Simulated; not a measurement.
Two structures of Cu2O were relaxed with r2SCAN, without spin polarisation or spin-orbit coupling; one or both may be hypothetical. The antifluorite (Fm-3m) cell is metallic, which makes its energy uncertain on these meshes, by up to tens of meV an atom.

- Pn-3m: space group Pn-3m (No. 224), cubic; conventional cell a = 4.246 Å, 12.76 Å³ an atom. Cu has 2 O at 1.84 Å; O has 4 Cu at 1.84 Å.
- antifluorite (Fm-3m): the symmetry is Fm-3m (No. 225, cubic); conventional cell a = 5.093 Å, 11.01 Å³ an atom. O is surrounded by 8 Cu at 2.21 Å; Cu is surrounded by 4 O at 2.21 Å.

The second lies 546 meV an atom above the first.

Q: Which of the two does pressure favour?

A: The denser one, antifluorite (Fm-3m): its volume is smaller by 12.76 − 11.01 = 1.75 Å³ an atom (13.7 %), so its enthalpy H = E + PV rises more slowly.

Q: Estimate the pressure at which their enthalpies meet, taking both as rigid.

A: P ≈ ΔE/ΔV = 546 meV/1.75 Å³ = 312.0 meV/Å³, and 1 meV/Å³ is 0.16022 GPa: P ≈ 50.0 GPa. It is an estimate: the open phase usually compresses more, which shrinks ΔV and raises the pressure, and barriers, vibrations and other phases are left out.

Q: What does the energy difference amount to in temperature?

A: ΔE/k_B = 546/0.08617 = 6336 K, or 21.1 times k_B T at 300 K (a scale, not a transition temperature); as a molar quantity, 52.7 kJ per mole of atoms.

Run times: 9 timed runs behind this (inputs of 3 to 6 atoms) took 1.9 to 47 s of wall time each (median 11 s), on 2 threads of AMD EPYC 7R13 (Zen 3) or Arm Neoverse V1. For example: r2SCAN single point (2 runs), 3.5 to 4.2 s each; r2SCAN relaxation (2 runs), 12 to 16 s each. Each time covers all that its run computed. The hosts were shared with other jobs. The program was a development build.
